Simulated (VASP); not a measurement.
# CaH2O2 (Portlandite) (P-3m1) in VASP: a series of runs

One crystal, CaH2O2 (Portlandite), is run at these levels: PBE+D3(BJ); tasks: single point, relaxation of cell and atoms.

All numbers are computed with VASP 6.6.1; they aren't measurements. Logs are shortened: lines on timing, memory, paths and dates and some standing lists are left out, and cuts for length are marked.

### 1 The crystal as given

The structure is trigonal, space group P-3m1 (No. 164). The conventional cell has a = 3.586 Å, b = 3.586 Å, c = 4.778 Å, α = 90.00°, β = 90.00°, γ = 120.00°. Ca (site symmetry -3m) is surrounded by 6 O at 2.37 Å. H (site symmetry 3m) is surrounded by 1 O at 0.97 Å. O (site symmetry 3m) has 1 H at 0.97 Å as nearest neighbours.

### 2 Single point, PBE+D3(BJ)

Input file INCAR:

```
ALGO = Normal
EDIFF = 1E-7
ENCUT = 520
GGA = PE
ISIF = 2
ISMEAR = 0
IVDW = 12
LASPH = T
LCHARG = F
LREAL = F
LWAVE = F
NBANDS = 20
NELM = 100
PREC = Accurate
SIGMA = 0.02
```

Input file KPOINTS:

```
k-points
0
Gamma
  9 9 6
```

Input file POSCAR:

```
CaH2O2
1.0
    3.5861405520      0.0000000000      0.0000000000
   -1.7930702760      3.1056888196      0.0000000000
    0.0000000000      0.0000000000      4.7782222287
Ca H O
1 2 2
Direct
    0.0000000000      0.0000000000      0.0000000000
    0.3333333333      0.6666666667      0.5572948015
    0.6666666667      0.3333333333      0.4427051985
    0.3333333333      0.6666666667      0.7604656085
    0.6666666667      0.3333333333      0.2395343915
```

Potentials or basis: VASP PAW PBE potentials, release 64 (Ca_sv, H, O).

Run with:

```console
$ cat potpaw_PBE.64/Ca_sv/POTCAR potpaw_PBE.64/H/POTCAR potpaw_PBE.64/O/POTCAR > POTCAR
$ mpirun -np 1 vasp_std > vasp.out
```

OUTCAR:

```text
EDIFF = 1E-7
   ENCUT = 520
   GGA = PE
   ISIF = 2
   ISMEAR = 0
   IVDW = 12
   LASPH = T
   LREAL = F
   NELM = 100
   PREC = Accurate
 IVDW          = 12

 ion  position               nearest neighbor table
   1  0.000  0.000  0.000-   4 2.37   5 2.37   5 2.37   4 2.37   5 2.37   4 2.37
   2  0.333  0.667  0.557-   4 0.97
   3  0.667  0.333  0.443-   5 0.97
   4  0.333  0.667  0.760-   2 0.97   1 2.37   1 2.37   1 2.37
   5  0.667  0.333  0.240-   3 0.97   1 2.37   1 2.37   1 2.37

  LATTYP: Found a hexagonal cell.
 ALAT       =     3.5861405520
 C/A-ratio  =     1.3324135402

  Lattice vectors:

 A1 = (   3.5861405520,   0.0000000000,   0.0000000000)
 A2 = (  -1.7930702760,   3.1056888196,   0.0000000000)
 A3 = (   0.0000000000,   0.0000000000,   4.7782222287)

Analysis of symmetry for initial positions (statically):
=====================================================================
 Subroutine PRICEL returns:
 Original cell was already a primitive cell.

 Routine SETGRP: Setting up the symmetry group for a
 hexagonal supercell.

 Subroutine GETGRP returns: Found 12 space group operations
 (whereof 12 operations were pure point group operations)
 out of a pool of 24 trial point group operations.

The static configuration has the point symmetry D_3d.

Analysis of symmetry for dynamics (positions and initial velocities):
=====================================================================
 Subroutine PRICEL returns:
 Original cell was already a primitive cell.

 Routine SETGRP: Setting up the symmetry group for a
 hexagonal supercell.

 Subroutine GETGRP returns: Found 12 space group operations
 (whereof 12 operations were pure point group operations)
 out of a pool of 24 trial point group operations.

The dynamic configuration has the point symmetry D_3d.

 Subroutine INISYM returns: Found 12 space group operations
 (whereof 12 operations are pure point group operations),
 and found     1 'primitive' translations

[... 94 lines left out ...]
   ISPIN  =      1    spin polarized calculation?
   LNONCOLLINEAR =      F non collinear calculations
   LSORBIT =      F    spin-orbit coupling
   LASPH  =      T    aspherical Exc in radial PAW
   ENCUT  =  520.0 eV  38.22 Ry    6.18 a.u.   6.67  6.67  8.88*2*pi/ulx,y,z
   NELM   =    100;   NELMIN=  2; NELMDL= -5     # of ELM steps
   EDIFF  = 0.1E-06   stopping-criterion for ELM
   LREAL  =      F    real-space projection
   EDIFFG = 0.1E-05   stopping-criterion for IOM
   NSW    =      0    number of steps for IOM
   IBRION =     -1    ionic relax: 0-MD 1-quasi-New 2-CG
   NFREE  =      0    steps in history (QN), initial steepest desc. (CG)
   ISIF   =      2    stress and relaxation
   ISYM   =      2    0-nonsym 1-usesym 2-fastsym
   POTIM  = 0.5000    time-step for ionic-motion
   TEBEG  =    0.0;   TEEND  =   0.0 temperature during run
   PSTRESS=    0.0 pullay stress
   NELECT =      24.0000    total number of electrons
   NUPDOWN=      -1.0000    fix difference up-down
   EMIN   =  10.00;   EMAX   =-10.00  energy-range for DOS
   EFERMI =   0.00;   METHOD = LEGACY
   ISMEAR =     0;   SIGMA  =   0.02  broadening in eV -4-tet -1-fermi 0-gaus
   EFERMI_NEDOS =   21; number of points for ismear=-14 and -15
   IALGO  =     38    algorithm
   IMIX   =      4    mixing-type and parameters
     AMIX     =   0.40;   BMIX     =  1.00
     AMIX_MAG =   1.60;   BMIX_MAG =  1.00
  volume/ion in A,a.u.               =      10.64        71.83
  Fermi-wavevector in a.u.,A,eV,Ry     =   1.255436  2.372431 21.444422  1.576121
  Thomas-Fermi vector in A             =   2.389193
   LORBIT       =      0    0 simple, 1 ext, 2 COOP (PROOUT), +10 PAW based schemes
   GGA     = PE    functional components
   LHFCALC =     F    Hartree Fock is set to
   AEXX    =    0.0000 exact exchange contribution
   IVDW    =    12    specifies the selected vdW correction
   LEPSILON=     F    determine dielectric tensor
   LRPA    =     F    only Hartree local field effects (RPA)
 non-spin polarized calculation
 Gauss-broadening in eV      SIGMA  =   0.02
  energy-cutoff  :      520.00
  volume of cell :       53.22
 maximum number of plane-waves:      1464
 NGX is ok and might be reduce to    28
   NGX = 13   NGY = 13   NGZ = 17

 number of electron      23.9999999 magnetization

 Free energy of the ion-electron system (eV)
  ---------------------------------------------------
  ext. energy  EPLUGINS =         0.00000000
  ---------------------------------------------------
  free energy    TOTEN  =       -28.04517577 eV

  energy without entropy =      -28.04517577  energy(sigma->0) =      -28.04517577

 E-fermi :   0.0365     XC(G=0):  -9.1361

 val. band max:       -0.1479094852   @ k =   0.0000   0.0000   0.0000
 cond. band min:       4.1546147089   @ k =   0.0000   0.0000   0.0000
 fundamental gap:      4.3025241941
 Fermi energy:         0.0364896221

 k-point     1 :       0.0000    0.0000    0.0000
  band No.  band energies     occupation
      1     -37.2623      2.00000
      2     -18.7964      2.00000
      3     -18.1663      2.00000
      4     -18.1663      2.00000
      5     -17.5756      2.00000
      6     -16.3209      2.00000
[... 541 lines left out ...]
     19      10.5076      0.00000
     20      12.3874      0.00000

 [... further k-points ...]

------------------------ aborting loop because EDIFF is reached ----------------------------------------

 Edisp (eV)   -0.60502

 E8    (eV) :    -0.2253

  FORCE on cell =-STRESS in cart. coord.  units (eV):
  Direction    XX          YY          ZZ          XY          YZ          ZX
  --------------------------------------------------------------------------------------
  -------------------------------------------------------------------------------------
  Total       0.05930     0.05930     0.25257     0.00000     0.00000     0.00000
  in kB       1.78540     1.78540     7.60391     0.00000     0.00000     0.00000
  external pressure =        3.72 kB  Pullay stress =        0.00 kB

 VOLUME and BASIS-vectors are now :
 -----------------------------------------------------------------------------
  energy-cutoff  :      520.00
  volume of cell :       53.22
      direct lattice vectors                 reciprocal lattice vectors
     3.586140552  0.000000000  0.000000000     0.278851313  0.160994880  0.000000000
    -1.793070276  3.105688820  0.000000000     0.000000000  0.321989761  0.000000000
     0.000000000  0.000000000  4.778222229     0.000000000  0.000000000  0.209282857

 POSITION                                       TOTAL-FORCE (eV/Angst)
 -----------------------------------------------------------------------------------
      0.00000      0.00000      0.00000        -0.000000      0.000000      0.000000
     -0.00000      2.07046      2.66288        -0.000000      0.000000     -0.125075
      1.79307      1.03523      2.11534        -0.000000      0.000000      0.125075
     -0.00000      2.07046      3.63367         0.000000      0.000000      0.071358
      1.79307      1.03523      1.14455         0.000000     -0.000000     -0.071358
 -----------------------------------------------------------------------------------
    total drift:                                0.000000      0.000000      0.000000

  FREE ENERGIE OF THE ION-ELECTRON SYSTEM (eV)
  ---------------------------------------------------
  free  energy   TOTEN  =       -28.6501938247 eV

  energy  without entropy=      -28.6501938247  energy(sigma->0) =      -28.65019382
```

It took 32 s on 1 thread of Intel Xeon 6975P-C (Granite Rapids), shared host; peak memory 0.22 GiB.

What came out:

```yaml
Free_energy: -28.6502 eV
Pressure: 0.4 GPa
Largest_force: 0.125 eV/Å
Band_gap_on_the_k_mesh: 4.30 eV, direct
Dispersion_energy_per_atom: -0.121 eV
```

Forces in eV/Å, atoms in the order of the input:
```
Ca   0.000  0.000  0.000
H    0.000  0.000 -0.125
H    0.000  0.000  0.125
O    0.000  0.000  0.071
O    0.000  0.000 -0.071
```

Caveat: an odd mesh through Γ misses points on the zone boundary, where band edges often lie.

### 3 Relaxation of cell and atoms, PBE+D3(BJ)

This run uses another cell than the first one, of 10.68 Å³/atom, 1.003 times its volume.

Input file INCAR:

```
SYSTEM = CaH2O2
  PREC = Accurate
  ENCUT = 600
  EDIFF = 1E-7
  ISMEAR = 0
  SIGMA = 0.02
  LREAL = .False.
  LASPH = .True.
  NELM = 100
  ALGO = Normal
  ISIF = 3
  LWAVE = .False.
  LCHARG = .False.
  GGA = PE
  IVDW = 12
  IBRION = 2
  NSW = 100
  EDIFFG = -0.005
```

Input file KPOINTS:

```
regular mesh
0
Gamma
  9 9 6
  0 0 0
```

Input file POSCAR:

```
CaH2O2
1.0
    3.5846271127      0.0000000000      0.0000000000
   -1.7923135563      3.1043781427      0.0000000000
    0.0000000000      0.0000000000      4.7982485058
Ca H O
1 2 2
Direct
    0.0000000000      0.0000000000      0.0000000000
    0.3333333333      0.6666666667      0.5589044957
    0.6666666667      0.3333333333      0.4410955043
    0.3333333333      0.6666666667      0.7611718019
    0.6666666667      0.3333333333      0.2388281981
```

Potentials or basis: VASP PAW PBE potentials, release 64 (Ca_sv, H, O).

Run with:

```console
$ cat potpaw_PBE.64/Ca_sv/POTCAR potpaw_PBE.64/H/POTCAR potpaw_PBE.64/O/POTCAR > POTCAR
$ mpirun -np 1 vasp_std > vasp.out
```

Run time: 5.7 min. Hardware: 1 thread of Intel Xeon 6975P-C (Granite Rapids), shared host; peak memory 0.24 GiB.

It converged, with:

```
Free energy                            : -28.6608 eV
Relaxed volume                         : 10.59 Å³/atom
Relaxed cell                           : a = 3.589 Å, b = 3.589 Å, c = 4.747 Å, α = 90.00°, β = 90.00°, γ = 120.00°
Space group after relaxing (to 0.05 Å) : P-3m1 (No. 164)
Energy gained by relaxing              : 0.3 meV/atom
Ionic steps                            : 12
Pressure after relaxing                : -0.1 GPa
Band gap on the k mesh                 : 4.32 eV, direct
Dispersion energy per atom             : -0.122 eV
```

Forces in eV/Å, atoms in the order of the input:
```
Ca   0.000  0.000  0.000
H    0.000  0.000  0.003
H    0.000  0.000 -0.003
O    0.000  0.000 -0.001
O    0.000  0.000  0.001
```

The path:
```tsv
step	energy change (eV)	largest force (eV/Å)	pressure (GPa)	volume (Å³)
1	0.0000	0.1336	0.27	53.40
2	0.0039	0.4793	-0.83	53.53
3	-0.0003	0.0365	0.05	53.42
4	-0.0004	0.0253	-0.04	53.45
5	-0.0006	0.0162	-0.31	53.55
6	-0.0008	0.0174	-0.29	53.51
7	-0.0011	0.0211	-0.22	53.38
8	-0.0015	0.0297	-0.10	53.14
9	-0.0013	0.0604	0.18	52.64
10	-0.0016	0.0412	0.00	52.97
11	-0.0005	0.2382	-0.37	52.85
12	-0.0016	0.0025	-0.06	52.95
```

Final structure:
```xyz
5
Lattice="3.5889 0.0000 0.0000 -1.7944 3.1081 0.0000 0.0000 0.0000 4.7469" Properties=species:S:1:pos:R:3 pbc="T T T"
Ca    0.0000    0.0000    0.0000
H     0.0000    2.0720    2.6267
H     1.7944    1.0360    2.1202
O     0.0000    2.0720    3.6001
O     1.7944    1.0360    1.1469
```

Levels at points of the mesh, in eV from the valence-band top:
```tsv
k point	band 8	band 9	band 10	band 11	band 12	band 13	band 14	band 15	band 16
(0.00, 0.00, 0.00)	-3.40	-1.18	-1.18	0.00	0.00	4.32	7.48	7.93	7.93
(0.00, 0.00, 0.50)	-4.48	-0.98	-0.98	-0.26	-0.26	6.00	7.16	7.73	7.73
```

Caveat: an odd mesh through Γ misses points on the zone boundary, where band edges often lie.
